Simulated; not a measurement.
**Equation of state of DySb under PBEsol**

The structure is cubic, space group Fm-3m (No. 225). Conventional cell: a = 6.153 Å, b = 6.153 Å, c = 6.153 Å, α = 90.00°, β = 90.00°, γ = 90.00°. Dy (site symmetry m-3m) has 6 Sb at 3.08 Å as nearest neighbours. Sb (site symmetry m-3m) is surrounded by 6 Dy at 3.08 Å.

The cell was scaled at fixed shape and fractions and run with an electronic-structure code, all-electron LAPW, scalar-relativistic; PBEsol, k mesh 8 × 8 × 8 on the cell of 2 atoms, fermi-dirac occupations of 0.05 eV, collinear spin, ferromagnetic start, no spin-orbit coupling. Energies are those that the program minimises, any entropy of the smearing included. The magnetic state is the one that the start led to, which needn't be the lowest. Plain semilocal runs treat an open f shell poorly.

| V (Å³/atom) | energy over the lowest row (meV/atom) |
| --- | --- |
| 27.3715 | 18.626 |
| 27.9539 | 7.793 |
| 28.5362 | 1.731 |
| 29.1186 | 0.000 |
| 29.7010 | 2.185 |
| 30.2834 | ? |
| 30.8657 | 16.877 |

**Question.** Fit the third-order Birch-Murnaghan form, give V0, B0 and B′, and predict the energy left open.

**Answer.** With y = (V0/V)^(2/3), E = E0 + (9 V0 B0/16) [(y - 1)³ B′ + (y - 1)² (6 - 4y)]. Least squares through the rows shown give V0 = 29.0756 Å³/atom, E0 = -0.011 meV, B0 = 54.17 GPa (1 eV/Å³ = 160.218 GPa) and B′ = 3.92, with a largest miss of 0.002 meV. At V = 30.2834 the form with these constants gives 7.922 meV; the run gave 7.921 meV an atom.

Timing: the PBEsol equation of state behind this (2 atoms in its input) took 15 min on 2 threads of Arm Neoverse V1. The host was shared with other jobs. The program was a development build.
